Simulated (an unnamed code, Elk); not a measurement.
# Do two all-electron codes agree on MgPd?

```
CELL_PARAMETERS angstrom
3.16000 0.00000 0.00000
0.00000 3.16000 0.00000
0.00000 0.00000 3.16000
ATOMIC_POSITIONS crystal
Mg 0.00000 0.00000 0.00000
Pd 0.50000 0.50000 0.50000
```

Atoms are numbered in the order listed.

The conventional cell has a = 3.160 Å, b = 3.160 Å, c = 3.160 Å, α = 90.00°, β = 90.00°, γ = 90.00°. Around Mg (atom 1) lie 8 Pd at 2.74 Å. Pd (atom 2) is surrounded by 8 Mg at 2.74 Å.

The cell is COD entry 1538006, as deposited and not checked against the literature; nothing was relaxed.

Spin polarisation is left out, and whether a magnetic state lies lower isn't shown here.

Methods: DFT, PBE, all-electron LAPW, scalar-relativistic (unnamed code); DFT, PBE, all-electron APW+lo, Dirac cores, scalar-relativistic bands (Elk 11.2.3 with local patches).

For LAPW: a Γ-centred 12×12×12 k mesh, Fermi–Dirac smearing of 0.03 eV, basis error target 1 meV/atom, no spin polarisation. Elk uses a Γ-centred 10×10×10 k mesh, Fermi–Dirac smearing of 0.0816 eV, R·Kmax = 8 on the mean sphere radius, lmax = 10; local orbitals for empty d or f shells were added to the species files.

Levels are in eV from the Fermi level of each run, named by the unnamed code's filling and matched by band index.

(1) Give the gap or its absence and band levels at some symmetry points as each program finds them.

(2) How closely do the listed levels (all under 8 eV) agree, and where least?

## Answers

(1) Gap: none: bands cross the Fermi level, a metal.
```csv
quantity,unnamed code,Elk,difference
"third level below zero at R (0.500, 0.500, 0.500)",-4.210,-4.197,+0.013
"highest filled level at R (0.500, 0.500, 0.500)",-1.303,-1.285,+0.018
"lowest empty level at R (0.500, 0.500, 0.500)",3.454,3.458,+0.004
"third level below zero at Γ (0.000, 0.000, 0.000)",-2.054,-2.038,+0.016
"lowest empty level at Γ (0.000, 0.000, 0.000)",7.061,7.110,+0.049
"third level below zero at X (0.000, 0.500, 0.000)",-2.816,-2.799,+0.017
"highest filled level at X (0.000, 0.500, 0.000)",-0.281,-0.265,+0.016
```

(2) On average within 19 meV; the largest difference is 49 meV, for the lowest empty level at Γ (0.000, 0.000, 0.000). Mesh, smearing or basis can differ between the runs, so the differences give a measure of numerical error and don't rank the programs.

Wall time with 2 atoms in the input: unnamed code, 14 s on one thread (processor not recorded). Some hosts were shared, so the times are rough. The unnamed code was a development build.
